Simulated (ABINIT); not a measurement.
# BaO2 in ABINIT: convergence with cutoff

Crystal: BaO2.

```
CELL_PARAMETERS angstrom
-1.90080 1.90080 3.38930
1.90080 -1.90080 3.38930
1.90080 1.90080 -3.38930
ATOMIC_POSITIONS crystal
Ba 0.00000 0.00000 0.00000
O 0.60930 0.60930 0.00000
O 0.39070 0.39070 0.00000
```

| Property | Result |
| --- | --- |
| Program | ABINIT 10.8.3 (patched build) |
| Task | single point |
| Functional | BLYP |
| Potentials or basis | JTH PAW PBE v2.0 |
| Cutoff | 245 eV |
| k mesh | 10 × 10 × 10 |
| Occupations | cold (ABINIT), width 0.05 eV |
| Spin | no spin polarisation |

These are the settings of the first run; the series varies cutoff, with any setting tied to it.

Hardware: 1 thread of Arm Neoverse V2, with other jobs on the host.

```tsv
cutoff	energy less the tightest run (meV/atom)	largest force (eV/Å)	gap on the mesh (eV)	SCF cycles	CPU time (s)	peak memory (GiB)
9 Ha	4260.34	4.513	2.037	12	28	0.15
11.5 Ha	1171.95	0.605	2.328	11	34	0.16
14 Ha	299.71	0.302	2.352	11	46	0.17
16 Ha	94.07	0.495	2.366	11	51	0.18
19.5 Ha	26.68	0.552	2.366	11	74	0.21
23 Ha	23.43	0.551	2.366	11	83	0.22
26.5 Ha	16.69	0.544	2.367	11	110	0.25
31 Ha	6.12	0.549	2.368	11	150	0.29
37 Ha	0.00	0.550	2.369	11	190	0.33
```

Against the tightest run, the largest force stays within 0.005 eV/Å from 31 Ha on; the gap on the mesh stays within 0.01 eV from 16 Ha on. Not settled before the last step: the energy (to 1 meV/atom). The tightest run that finished is the yardstick and may itself not be fully converged.

Caveat, for the tightest run too: this set's barium file shifts pressures by 1.5 GPa and gaps by 0.1 eV against other sets; the PAW data sets were made with another functional, which shifts forces and pressure a little; spin-orbit coupling is left out, which moves the levels of the heavy elements; the atomic spheres overlap.
